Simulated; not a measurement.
## SiRu: stable or not

It was relaxed at this level from a Materials Project cell.

Computed with DFT PBE, scalar-relativistic, plane waves, PAW. Cutoff 420 eV, Γ-centred 8×8×8 mesh (8-atom cell), Gaussian smearing of 0.01 eV, no spin polarisation.

```
CELL_PARAMETERS angstrom
4.73636 0.00000 0.00000
0.00000 4.73636 0.00000
0.00000 0.00000 4.73636
ATOMIC_POSITIONS crystal
Si 0.16250 0.33750 0.66250
Si 0.33750 0.66250 0.16250
Si 0.66250 0.16250 0.33750
Si 0.83750 0.83750 0.83750
Ru 0.87094 0.62906 0.37094
Ru 0.62906 0.37094 0.87094
Ru 0.37094 0.87094 0.62906
Ru 0.12906 0.12906 0.12906
```

The zero of energy is the elements' standard structures at the same level; no fitted shifts are applied.

Q: These tests were run: energy against the elements; random kick, then relaxation without symmetry; phonons at Γ. What do they show?

A:

```json
{"test": "energy against the elements", "result": "−0.633 eV/atom"}
{"test": "random kick, then relaxation without symmetry", "result": "returns"}
{"test": "phonons at Γ", "result": "lowest optical mode 159 cm⁻¹"}
```

It fails none of these tests. Competing phases weren't compared here. Phonons away from Γ weren't computed.

The kick test ran on a coarse mesh. The run for the phonons used an 8×8×8 k mesh.

Wall time of the runs, where recorded: PBE single point (8 atoms), 2.5 s; PBE cell relaxation (2 runs, 8 atoms), 11 to 26 s each; PBE phonon run, 9.9 min. They ran on one thread of Intel Xeon Platinum 8488C (Sapphire Rapids). This isn't a like-for-like benchmark. The hosts were shared with other jobs. The program was a development build.
